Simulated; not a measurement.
# MnPt (P4/mmm): notebook, part 2 of 2

## (3) Relaxation of cell and atoms, PBEsol, collinear spin, ferromagnetic start, target pressure 5 GPa, at which the enthalpy is minimised

input.yaml reads:

```yaml
crystal:
  lattice:
    - [2.83, 0.0, 0.0]
    - [0.0, 2.83, 0.0]
    - [0.0, 0.0, 3.66]
  atoms:
    - { symbol: Pt, position: [0.5, 0.5, 0.5] }
    - { symbol: Mn, position: [0.0, 0.0, 0.0], spin: 4.0 }
kpoints:
  mp_grid: { grid: [9, 9, 7] }
scf:
  occupations: { method: fermi_dirac, width: 0.05 }
hamiltonian:
  xc: pbesol
  pseudopotentials: { kind: all_electron, lapw: { basis_error: 0.001 } }
magnetization:
  spin_polarized: true
output:
  forces: true
  stress: true
relax:
  f_tol: 0.01
  max_steps: 60
  cell: { p_target: 5 }
```

Potentials or basis: all-electron LAPW, scalar-relativistic.

The run is started by

```bash
$ dft run input.yaml --threads 2 --pin off --max-ram 6144MiB --backend cpu --events-out ev --progress --plain --runs-dir out
```

What it wrote:

```text
Warning: RAYON_NUM_THREADS=2 ignored (pool sized by the plan → 2); use --threads N
The last accepted step is kept in <dir> (removed where the run ends without a failure and the disk answers)
LAPW: plane waves up to 8.653 Å⁻¹, error target 1.0e-3 eV per atom; small_component_spin mean_spin; Mn in spheres of 1.275 Å, 15 of its electrons in bands, Dirac shells []; Pt in spheres of 1.355 Å, 42 of its electrons in bands, Dirac shells [] (how accurate: hamiltonian.pseudopotentials.lapw.basis_error, Limitations)
Engine: dft, x86_64-unknown-linux-gnu
Pseudopotentials: kind: all_electron
Pseudopotential: Pt, LAPW, valence charge 42, lapw/all_electron/scalar/gaussian/Pt, Koelling and Harmon's equation, gaussian nucleus
Pseudopotential: Mn, LAPW, valence charge 15, lapw/all_electron/scalar/gaussian/Mn, Koelling and Harmon's equation, gaussian nucleus
Functional definition: PBEsol
  exchange = pbesol_x
  correlation = pbesol_c
Crystal: 2 atoms, lattice volume = 29.313 Å³
Basis set: ecut = 285.2613205169614 eV, 311 PW (Γ), exchange–correlation at level 2
Bands: 37, of which v1, the nominal top of the filled ones, is band 29 counted from 1 (28 counted from 0)
Symmetry: 16 space group operations
Space group: P4/mmm (ITA 123), of the structure as read, at distance tolerance 3.1e-5 Å
Magnetic group: BNS 123.339 (UNI 999), of the structure as read, at distance tolerance 3.1e-5 Å
k-points: 60 of 567
Non-local potential: Pt, projectors of the file, none
Non-local potential: Mn, projectors of the file, none
Initial density: superposition of atomic densities (chi_scale 0.1, normalization cell)
Starting moments: Σ|m| = 4 μB on 1 of 2 sites
Initial wavefunctions: plane waves of lowest kinetic energy (no species holds an atomic orbital)
Functional: x = pbesol(κ = 0.804, μ = 0.12345679012345678), c = pbesol(β = 0.046)
iter 1 solved again at ethr=4.64e-3 eV; its pass at ethr=1.00e-1 eV (dr2=2.64e0 eV) is discarded
SCF iter   1: F=—  HF=-532317.792043 eV  |F-HF|=—  |Δ(HF+E_count)|=         —  Δρ=4.49e-2 (↑2.74e-2 ↓4.49e-2)  dr2=2.64e0  dr2_m=3.77e-2  M=3.624 μB ∫|m|=3.681 μB  β_m=0.30  ethr=4.64e-3  ⟨swp⟩=2.0  Hψ=28322  notcnv=0
Mixer restart at iter 1: flushing history
preconditioner: auto → Kerker (q_TF=auto, 3.048 Å⁻¹)  [metal: Δε(μ)=0.009 eV  Ē_g=10.970 eV  σ=0.050 eV  W_gap=0.04  n_scr=14 (ndim 8)  ℏωp=28.3 eV  f_vac=0.000  D(μ)=2.94/eV (n_scr^D=36)]
spin=Collinear: Kerker preconditioning applied to the charge; magnetization (m = ρ↑ − ρ↓) channel mixes plain (no charge-response kernel on spin).
iter 2 solved again at ethr=5.87e-5 eV; its pass at ethr=4.64e-3 eV (dr2=3.35e-2 eV) is discarded
[... 154 lines left out ...]
SCF 10 converged in 3 iterations: F = -532316.664444 eV  dr2 = 4.16e-10
relax step  10: F+E_penalty+E_count = -532316.66444386 eV  Δ(F+E_penalty+E_count) = -4.529e-5 eV  max|allowed force component| = 1.676e-30 eV/Å  Δτ_max = 0.0000 Å  P = +5.002 GPa  Ω = 28.128 Å³  stress off target by 1.43e-2 GPa  SCF on the basis re-selected at this cell (its energy is not comparable with the rows above)  (3 SCF iters)
basis re-selected at this cell: Δ(F+E_penalty+E_count) = -4.529e-5 eV, ΔP = -0.000 GPa vs the last step (what re-selecting the basis moved, after the strain that the cell walked since its last selection, with what the two solves' SCF thresholds leave and, on support functions, any second-order correction that the steps lacked; it is no measure of the basis error at this ecutwfc). The dense FFT grid was sized anew with the basis: this SCF ran on 18×18×20 points, the steps before it on 16×16×24, so part of this shift can come from that change (see relax.cell in the input reference). This SCF's stress stands 1.43e-2 GPa from its target on what of the cell is left free (relax.cell.stress_tol is 5.00e-2 GPa) and its largest allowed force component is 1.68e-30 eV/Å (relax.f_tol is 1.00e-2 eV/Å): within both
SCF converged after 3 iterations
Magnetization: 4.2602 μB (30.6301 up, 26.3699 down)
Absolute magnetization: 4.3099 μB (∫|ρ↑−ρ↓|)
Spin contamination: 0.0684 ħ² per cell (⟨S²⟩ above its minimum at these occupations)
Per-site moments (μB) at R_I (Å): [(0.45485887873135056, 1.3365018991924436), (3.7272978897538653, 1.2579195741322882)]
Free energy (F): -532316.664444 eV
Harris-Foulkes:  -532316.664444 eV  (|F-HF|=1.51e-9)
Internal energy: -532316.655175 eV  (E = F + TS)
E sigma→0 (E₀):  -532316.659810 eV
Entropy (-TS):   -0.009269 eV (-4.634 meV/atom)
Fermi energy:    23.500414 eV
--- Per-component energies (eV) ---
  E_band       = -3651.970749
  E_kinetic    = 600576.380855
  E_xc         = -10948.748578
  E_electrostatic = -1121944.287452  (all electrons and nuclei)
  E_smearing   = -0.009269  (= −TS)
  E_closure    = 0.000000  (closes the sum)
  E_atoms      = -532299.142757  (free atoms, spherical and without spin; not in F)
  Σ components = -532316.664444   (vs F -532316.664444, Δ=0.00e0)
  Basis errors (estimates in eV, not in F): energy 2.8e-4 per atom: plane waves 2.4e-4 (1.3e-4 summed), levels above the bands 1.3e-90, relativity 4.0e-8, radial functions 3.9e-5, core shells 3.3e-7; eigenvalues (radial functions only) 2.7e-6; not estimated: angular momenta, meshes, grids; target (lapw.basis_error) 1.0e-3; muffin-tin radii Mn 1.258 Å, Pt 1.337 Å
--- Forces (eV/Å), atoms counted from 1 ---
  atom   1  Pt    -0.00000000     0.00000000     0.00000000
  atom   2  Mn     0.00000000     0.00000000     0.00000000
  max |Σ_I F_I| component: 2.96e-30 eV/Å
--- Stress (GPa, compression-positive) ---
        5.009735       0.000000       0.000000
        0.000000       5.009735       0.000000
        0.000000       0.000000       4.985679
  P = ⅓ Tr σ = 5.0017 GPa (50.017 kbar)
--- Relaxed structure (9 steps of the walk, 8 accepted, 1 SCFs on fresh bases) ---
  F+E_penalty+E_count = -532316.66444386 eV   max|allowed force component| = 1.676e-30 eV/Å   (the final SCF, on the basis selected at the relaxed cell)
  cell:  # Å, volume = 28.1276 Å³
    - [2.8670820336255636, -3.4249216975021063e-34, 0.0]
    - [1.1048134508071309e-35, 2.8670820336255636, 0.0]
    - [0.0, 0.0, 3.421781457845158]
  atoms:
    - { symbol: Pt, position: [0.5000000000000001, 0.5000000000000001, 0.5000000000000001] }
    - { symbol: Mn, position: [-2.7214978751193033e-34, 2.717510332445136e-34, 0.0] }
```

Run time: 2.8 min. Hardware: 2 threads of Intel Xeon Platinum 8375C at 2.90GHz (Ice Lake), shared host; peak memory 0.66 GiB.

Results:

```yaml
Free_energy: -532316.6644 eV
Relaxed_volume: 14.06 Å³/atom
Relaxed_cell: a = 2.867 Å, b = 2.867 Å, c = 3.422 Å, α = 90.00°, β = 90.00°, γ = 90.00°
Space_group_after_relaxing_to_0.05_Å: P4/mmm (No. 123)
Energy_change_on_relaxing_the_enthalpy_is_what_falls: -9.8 meV/atom
Ionic_steps: 9
Pressure_after_relaxing: 5.0 GPa
Net_moment: 4.26 μB per cell
Absolute_moment: 4.31 μB per cell
Site_moments: Pt +0.45; Mn +3.73 μB
```

The path:
```
step  energy change (eV)  largest force (eV/Å)  volume (Å³)
   1              0.0000                0.0000        29.31
   2              0.0400                0.0000        27.01
   3             -0.0056                0.0000        27.93
   4             -0.0049                0.0000        27.89
   5             -0.0079                0.0000        27.89
   6             -0.0171                0.0000        28.06
   7             -0.0196                0.0000        28.13
   8             -0.0195                0.0000        28.13
   9             -0.0195                0.0000        28.13
```

Final structure:
```
Pt Mn
1.0
     2.86708    0.00000    0.00000
     0.00000    2.86708    0.00000
     0.00000    0.00000    3.42178
Pt Mn
1 1
Direct
  0.50000 0.50000 0.50000
  0.00000 0.00000 0.00000
```

## (4) Relaxation of cell and atoms, PBEsol, collinear spin, ferromagnetic start, target pressure 10 GPa, at which the enthalpy is minimised

Changes to input.yaml since step 3:

```diff
@@ -23,2 +23,2 @@
   max_steps: 60
-  cell: { p_target: 5 }
+  cell: { p_target: 10 }
```

Potentials or basis: all-electron LAPW, scalar-relativistic.

The run is started by

```bash
$ dft run input.yaml --threads 2 --pin off --max-ram 6144MiB --backend cpu --events-out ev --progress --plain --runs-dir out
```

What it wrote:

```text
Warning: RAYON_NUM_THREADS=2 ignored (pool sized by the plan → 2); use --threads N
[... 1 set-up line as earlier in the session ...]
LAPW: plane waves up to 8.653 Å⁻¹, error target 1.0e-3 eV per atom; small_component_spin mean_spin; Mn in spheres of 1.275 Å, 15 of its electrons in bands, Dirac shells []; Pt in spheres of 1.355 Å, 42 of its electrons in bands, Dirac shells [] (how accurate: hamiltonian.pseudopotentials.lapw.basis_error, Limitations)
[... 7 set-up lines as earlier in the session ...]
Crystal: 2 atoms, lattice volume = 29.313 Å³
Basis set: ecut = 285.2613205169614 eV, 311 PW (Γ), exchange–correlation at level 2
Bands: 37, of which v1, the nominal top of the filled ones, is band 29 counted from 1 (28 counted from 0)
[... 1 set-up line as earlier in the session ...]
[... 128 lines left out ...]
  E_xc         = -10949.015323
  E_electrostatic = -1121946.585172  (all electrons and nuclei)
  E_smearing   = -0.013757  (= −TS)
  E_closure    = 0.000000  (closes the sum)
  E_atoms      = -532299.142757  (free atoms, spherical and without spin; not in F)
  Σ components = -532316.616343   (vs F -532316.616343, Δ=0.00e0)
  Basis errors (estimates in eV, not in F): energy 2.8e-4 per atom: plane waves 2.4e-4 (1.3e-4 summed), levels above the bands 7.5e-95, relativity 4.0e-8, radial functions 4.1e-5, core shells 4.7e-7; eigenvalues (radial functions only) 3.6e-6; not estimated: angular momenta, meshes, grids; target (lapw.basis_error) 1.0e-3; muffin-tin radii Mn 1.244 Å, Pt 1.321 Å
--- Forces (eV/Å), atoms counted from 1 ---
  atom   1  Pt     0.00000000     0.00000000     0.00000000
  atom   2  Mn    -0.00000000    -0.00000000     0.00000000
  max |Σ_I F_I| component: 9.86e-31 eV/Å
--- Stress (GPa, compression-positive) ---
       10.002380       0.000000       0.000000
        0.000000      10.002380       0.000000
        0.000000       0.000000       9.992006
  P = ⅓ Tr σ = 9.9989 GPa (99.989 kbar)
--- Relaxed structure (5 steps of the walk, 5 accepted, 1 SCFs on fresh bases) ---
  F+E_penalty+E_count = -532316.61634255 eV   max|allowed force component| = 6.903e-31 eV/Å   (the final SCF, on the basis selected at the relaxed cell)
  cell:  # Å, volume = 27.1731 Å³
    - [2.775890768370343, 7.070806085165638e-34, 0.0]
    - [7.070806085165638e-34, 2.775890768370343, 0.0]
    - [0.0, 0.0, 3.5264221326528435]
  atoms:
    - { symbol: Pt, position: [0.5, 0.5, 0.5] }
    - { symbol: Mn, position: [-4.357578326949647e-33, 2.5752879770664955e-37, 0.0] }
```

Wall time 1.9 min (2 threads of Intel Xeon Platinum 8375C at 2.90GHz (Ice Lake), shared host); peak memory 0.67 GiB.

What came out:

* Free energy: -532316.6163 eV
* Relaxed volume: 13.59 Å³/atom
* Relaxed cell: a = 2.776 Å, b = 2.776 Å, c = 3.526 Å, α = 90.00°, β = 90.00°, γ = 90.00°
* Space group after relaxing (to 0.05 Å): P4/mmm (No. 123)
* Energy change on relaxing (the enthalpy is what falls): +14.3 meV/atom
* Ionic steps: 6
* Pressure after relaxing: 10.0 GPa
* Net moment: 3.89 μB per cell
* Absolute moment: 3.97 μB per cell
* Site moments: Pt +0.37; Mn +3.47 μB

Step by step:
| step | energy change (eV) | largest force (eV/Å) | volume (Å³) |
| --- | --- | --- | --- |
| 1 | 0.0000 | 0.0000 | 29.31 |
| 2 | 0.1183 | 0.0000 | 26.15 |
| 3 | 0.0269 | 0.0000 | 27.20 |
| 4 | 0.0290 | 0.0000 | 27.17 |
| 5 | 0.0286 | 0.0000 | 27.17 |
| 6 | 0.0286 | 0.0000 | 27.17 |

Final structure:
```cif
data_structure
_symmetry_space_group_name_H-M 'P 1'
_symmetry_Int_Tables_number 1
_cell_length_a 2.7759
_cell_length_b 2.7759
_cell_length_c 3.5264
_cell_angle_alpha 90.000
_cell_angle_beta 90.000
_cell_angle_gamma 90.000
_cell_volume 27.17
loop_
_atom_site_label
_atom_site_type_symbol
_atom_site_fract_x
_atom_site_fract_y
_atom_site_fract_z
_atom_site_occupancy
Pt1 Pt 0.50000 0.50000 0.50000 1
Mn1 Mn 0.00000 0.00000 0.00000 1
```

## (5) Summary

```csv
cell,pressure (GPa),moment (μB)
relaxed,0.0,4.35
relaxed to 5 GPa,5.0,4.26
relaxed to 10 GPa,10.0,3.89
```

Alike in all rows: task relaxation of cell and atoms; level PBEsol; potentials or basis all-electron LAPW, scalar-relativistic; spin collinear, ferromagnetic start; k mesh 9 × 9 × 7; smearing fermi-dirac 0.05 eV; basis error allowed 0.001 eV/atom.

Compare energies only between runs with the same functional and basis.
